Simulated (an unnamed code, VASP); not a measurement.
This is a calculation of EuS for VASP 6.6.1.

The input INCAR:

```
SYSTEM = EuS
ALGO = Normal
EDIFF = 1E-7
ENCUT = 520
GGA = PS
ISIF = 2
ISMEAR = -1
ISPIN = 2
LASPH = .True.
LCHARG = .True.
LELF = .True.
LMAXMIX = 6
LORBIT = 11
LREAL = .False.
LVHAR = .True.
LWAVE = .False.
MAGMOM = 7 0
NBANDS = 22
NELM = 150
PREC = Accurate
SIGMA = 0.05
```

The input KPOINTS:

```
k-points
0
Gamma
  8 8 8
  0 0 0
```

The input POSCAR:

```
EuS
1.0
    0.0000000000      2.9785000000      2.9785000000
    2.9785000000      0.0000000000      2.9785000000
    2.9785000000      2.9785000000      0.0000000000
Eu S
1 1
Direct
    0.0000000000      0.0000000000      0.0000000000
    0.5000000000      0.5000000000      0.5000000000
```

Potentials or basis: VASP PAW PBE potentials, release 64 (Eu, S).

Launch:

```bash
$ cat potpaw_PBE.64/Eu/POTCAR potpaw_PBE.64/S/POTCAR > POTCAR
$ mpirun -np 1 vasp_std > vasp.out
```

Q: Translate it to the unnamed code. Potentials there: unnamed-code PAW.

A: As run (the cutoff follows the program's own potentials):

The input input.yaml:

```yaml
crystal:
  lattice:
    - [0.0, 2.9785, 2.9785]
    - [2.9785, 0.0, 2.9785]
    - [2.9785, 2.9785, 0.0]
  atoms:
    - { symbol: Eu, position: [0.0, 0.0, 0.0], spin: 7.0 }
    - { symbol: S, position: [0.5, 0.5, 0.5] }
hamiltonian:
  xc: pbesol
  pseudopotentials: { kind: paw }
magnetization:
  spin_polarized: true
kpoints:
  mp_grid: { grid: [8, 8, 8] }
scf:
  occupations: { method: fermi_dirac, width: 0.05 }
output:
  forces: true
  stress: true
  eigenvalues: true
```

Potentials or basis: unnamed-code PAW.

Run with:

```bash
$ dft run input.yaml --threads 1 --pin off --max-ram 3584MiB --backend cpu --events-out ev --progress --plain --runs-dir out
```

Both were run:

|  | VASP | unnamed code | unnamed code less VASP |
| --- | --- | --- | --- |
| gap on the k mesh at the Fermi level (eV) | none | none | - |
| pressure (GPa) | -5.8 | -5.5 | +0.33 |
| net moment per atom (μB) | 3.49 | 3.49 | +0.003 |
| size of the moment on the site where the two differ most (μB) | 6.59 | 6.75 | +0.159 |

Site moments also hang on the region over which each program counts them. A gap of «none» marks a metal or a gap that the smearing closes. With one functional, cell and mesh, what is left measures potentials, basis and numerics.

Caveats: spin-orbit coupling is left out, which moves the levels of the heavy elements; a cell with one magnetic atom can't hold antiferromagnetic order, which such compounds often take; without U or exact exchange the f levels are misplaced, which can close gaps and shift moments and volumes; the PAW data sets were made with another functional, which shifts forces and pressure a little (VASP); the PAW data sets come from PBE, with cores solved anew for the run's functional, which leaves a small shift of forces and pressure (unnamed code). The state reached can hang on the start; a lower one may exist. With open d or f shells a metallic result of PBEsol can be an artefact of self-interaction; +U or a hybrid may open a gap.

Run times:

- unnamed code: 6 s of wall time on 1 thread of an Intel Xeon at 2.3 GHz, started by `dft run input.yaml --threads 1 --pin off --max-ram 3584MiB --backend cpu --events-out ev --progress --plain --runs-dir out`.

Each time is that of a single run on a shared host, so it is rough. A run may also have computed things that aren't shown. The unnamed code was a development build. These times show the scale of the cost.
